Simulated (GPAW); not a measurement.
Runs of GPAW 26.7.0 on ZrN. It takes space group Fm-3m (No. 225, cubic). The conventional cell has a = 4.600 Å, b = 4.600 Å, c = 4.600 Å, α = 90.00°, β = 90.00°, γ = 90.00°. Around Zr (site symmetry m-3m) lie 6 N at 2.30 Å. N (site symmetry m-3m) has 6 Zr at 2.30 Å as nearest neighbours. 

```csv
level,potentials or basis,cell,optimizer,fmax,max steps,target pressure,gap on the mesh (eV),pressure (GPa),relaxed volume (Å³/atom)
PBEsol+D4,"PAW data sets generated in the run's folder for this functional, pw",relaxed to 5 GPa,LBFGS,0.02 eV/Å,100,5 GPa,none,5.0,-
PBE+D4,"GPAW PAW data sets (gpaw-data 1.2.1), pw",relaxed to -1 GPa,BFGS,0.05 eV/Å,60,-1 GPa,none,-0.9,-
RPBE+D3(BJ),"the program's PAW data sets (release 1.2.1) made for this functional, pw",relaxed,BFGS,0.01 eV/Å,100,-,none,0.0,(a)
PBE+D3(BJ),"GPAW PAW data sets (gpaw-data 1.2.1), pw",relaxed to 10 GPa,BFGS,0.02 eV/Å,100,10 GPa,none,10.0,-
PBEsol+D3(BJ),"PAW data sets generated in the run's folder for this functional, pw",relaxed,BFGS,0.02 eV/Å,60,-,none,0.0,11.45
```

Alike in all rows: task relaxation of cell and atoms; no spin polarisation; k mesh 10 × 10 × 10; cutoff (eV) 800; smearing fermi-dirac 0.05 eV.

Question: Estimate the missing entries.

Answer: (a) 10.63.

Caveats: the real-space grid changes only in steps as the cell moves; pairwise dispersion overbinds metals, which lowers pressure and volume; the volume moved by -13 % from the deposited cell, more than functionals usually miss (some runs).

A k mesh can miss the band edges, and the runs leave out spin-orbit coupling on Zr.

A gap of «none» marks a metal or a gap under the smearing width.

Wall-clock times with 2 atoms in the input: PBE+D3(BJ) cell relaxation, 80 s; PBEsol+D3(BJ) cell relaxation, 80 s; RPBE+D3(BJ) cell relaxation, 92 s; PBE+D4 cell relaxation, 2.2 min; PBEsol+D4 cell relaxation, 2.8 min. They ran on one thread of Arm Neoverse V2. This isn't a like-for-like benchmark. The hosts were shared, so the times are rough.
